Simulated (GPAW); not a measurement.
Runs of GPAW 26.7.0 on BN. The structure is cubic, space group F-43m (No. 216). The conventional cell has a = 3.626 Å, b = 3.626 Å, c = 3.626 Å, α = 90.00°, β = 90.00°, γ = 90.00°. Around N (site symmetry -43m) lie 4 B at 1.57 Å. Around B (site symmetry -43m) lie 4 N at 1.57 Å. The cell is a database's computed one.

```tsv
task	level	potentials or basis	cell	k mesh	cutoff (eV)	smearing	convergence	displacement	relaxed first	optimizer	fmax	mesh quality	gap on the mesh (eV)	pressure (GPa)
single point	PBEsol	PAW data sets generated in the run's folder for this functional, pw	as given	13 × 13 × 13	800	fermi-dirac 0.05 eV	-	-	-	-	-	not flagged	4.35	-7.5
Born charges	SCAN+D3(BJ)	GPAW PAW data sets (gpaw-data 1.2.1), pw	atoms relaxed	8 × 8 × 8	680	fermi-dirac 0.01 eV	density=1e-06 eigenstates=1e-09	0.02	ions	-	-	coarse	(a)	-13.7
relaxation of cell and atoms	RPBE+D4	the program's PAW data sets (release 1.2.1) made for this functional, pw	relaxed	13 × 13 × 13	800	fermi-dirac 0.05 eV	density=1e-05 forces=0.0001	-	-	BFGS	0.02 eV/Å	not flagged	(b)	0.2
band structure	revTPSS	GPAW PAW data sets (gpaw-data 1.2.1), pw	as given	10 × 10 × 10	800	fermi-dirac 0.05 eV	-	-	-	-	-	not flagged	4.32	-4.1
```

Alike in all rows: no spin polarisation.

Q: Fill in the values left out.

A: (a) 4.95; (b) 4.60.

Caveats: an odd mesh through Γ misses points on the zone boundary, where band edges often lie (some runs); the PAW data sets were made with another functional, which shifts forces and pressure a little (some runs); the cell is more than 3 GPa from zero pressure, which shifts response properties (some runs); the cutoff is short for stress and forces, so pressures can be off by a GPa or more (some runs); the LO-TO splitting is left out (some runs); the real-space grid changes only in steps as the cell moves (some runs).

Not every run made on this cell is shown here.

Run times: 4 timed runs behind this (inputs of 2 atoms) needed 9.4 s to 8.8 min of wall time each, on one thread of various Arm Neoverse and Intel Xeon processors. Of these: PBEsol single point, 9.4 s; revTPSS band structure, 77 s; RPBE+D4 cell relaxation, 84 s. Each time covers all that its run computed. The hosts were shared, so the times are rough.
